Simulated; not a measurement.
Ga2Pt: the change of energy above lowest point with volume scale

Free energy against uniform scaling of the volume at fixed shape and fractions; periodic cell, basis, potentials, k mesh and filling as listed. The results are calculated, by an electronic-structure code.

The cell before it is scaled or strained (space group Fm-3m, No. 225):
```
CELL_PARAMETERS angstrom
0.00000 2.95550 2.95550
2.95550 0.00000 2.95550
2.95550 2.95550 0.00000
ATOMIC_POSITIONS crystal
Ga 0.25000 0.25000 0.25000
Ga 0.75000 0.75000 0.75000
Pt 0.00000 0.00000 0.00000
```

Settings of every row: functional PBE; dispersion none; potentials PAW; wave cutoff 510 eV; density cutoff 2040 eV; k mesh 7x7x7; k shift 0x0x0; occupations fermi dirac; smearing width 0.15 eV; spin none.

Limits: coarse k mesh, up to 40 meV an atom off; no spin-orbit coupling, which can matter with elements this heavy.

```
row  volume scale  V (Å³/atom)  energy above lowest point (meV/atom)
  1          0.94       16.178                                    90
  2          0.96       16.522                                    58
  3          0.98       16.867                                  33.9
  4             1       17.211                                  16.9
  5          1.02       17.555                                     ?
  6          1.04       17.899                                   0.6
  7          1.06       18.243                                     0
```

Question: what energy above lowest point should row 5 give?

Worked fit of energy above lowest point. Take u = (V_r/V)^(2/3) − 1 with V_r = 17.039 Å³ an atom, which is twice the finite (Eulerian) strain; such expansions in the strain, on which the Birch-Murnaghan equation of state is built, carry the rest volume and the bulk modulus. The shown rows have u = 0.03517, 0.02075, 0.00679, -0.00667, -0.03229, -0.0445. Least squares give energy above lowest point = 24.57 + 1262.4 × u + 16540 × u² + 13096 × u³ meV/atom; a parabola predicts inner rows, each left out in turn, worse (root mean square 0.25 against 0.028 meV/atom). All shown rows lie on it to the printed digit. Its lowest point lies at u = -0.0401, or V = 18.12 Å³ an atom, and the curvature there gives the bulk modulus at fixed shape and fractions, B = (4/9)(1 + u)² E″(u)/V = 108 GPa. The withheld row has u = -0.01969, so the fit gives 24.57 + 1262.4 × (-0.01969) + 16540 × (-0.01969)² + 13096 × (-0.01969)³ = 6.0 meV/atom.

The calculation gave 6 meV/atom. The fit meets it to the printed digit.

Time and hardware: 7 timed runs behind this (inputs of 3 atoms) took 1.5 to 1.8 s of wall time each (median 1.7 s), on one thread (processor not recorded). The program was a development build.
